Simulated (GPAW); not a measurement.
TiCd in GPAW: convergence with k mesh

The system is TiCd.

```
Cd Ti
1.0
     2.90400    0.00000    0.00000
     0.00000    2.90400    0.00000
     0.00000    0.00000    8.95400
Cd Ti
2 2
Direct
  0.50000 0.00000 0.87000
  0.00000 0.50000 0.13000
  0.50000 0.00000 0.39200
  0.00000 0.50000 0.60800
```

| Property | Result |
| --- | --- |
| Program | GPAW 26.7.0 |
| Task | convergence study |
| Functional | r2SCAN |
| Potentials or basis | GPAW PAW data sets (gpaw-data 1.2.1) |
| Cutoff | 600 eV |
| Basis | pw |
| k mesh | 2 × 2 × 1 |
| Occupations | fermi-dirac, width 0.05 eV |
| Spin | no spin polarisation |

These are the settings of the first run; the series varies k mesh, with any setting tied to it.

Hardware: 1 thread of Arm Neoverse V1, with other jobs on the host.

```csv
k mesh,"energy less the tightest run, at zero smearing (meV/atom)",pressure (GPa),largest force (eV/Å),gap on the mesh (eV),SCF cycles,CPU time (s),peak memory (GiB)
2 × 2 × 1,35.38,-1.81,1.410,0.000,14,32,0.33
3 × 3 × 1,-75.77,-2.51,0.837,0.763,13,30,0.33
4 × 4 × 2,-44.03,-1.31,0.377,0.000,12,88,0.35
5 × 5 × 2,10.78,-0.73,0.227,0.000,13,99,0.35
6 × 6 × 2,1.39,-0.98,0.289,0.000,12,150,0.36
7 × 7 × 3,-10.26,-1.00,0.199,0.000,13,160,0.36
8 × 8 × 3,0.00,-0.98,0.224,0.000,12,220,0.39
```

Against the tightest run, the pressure stays within 0.1 GPa from 6 × 6 × 2 on; the gap on the mesh stays within 0.01 eV from 4 × 4 × 2 on. Not settled before the last step: the energy (to 1 meV/atom), the largest force (to 0.005 eV/Å). Meshes of other sizes hit other points, so gaps and Fermi surfaces needn't settle smoothly. The tightest run that finished is the yardstick and may itself not be fully converged.

Caveat, for the tightest run too: the PAW data sets were made with another functional, which shifts forces and pressure a little.
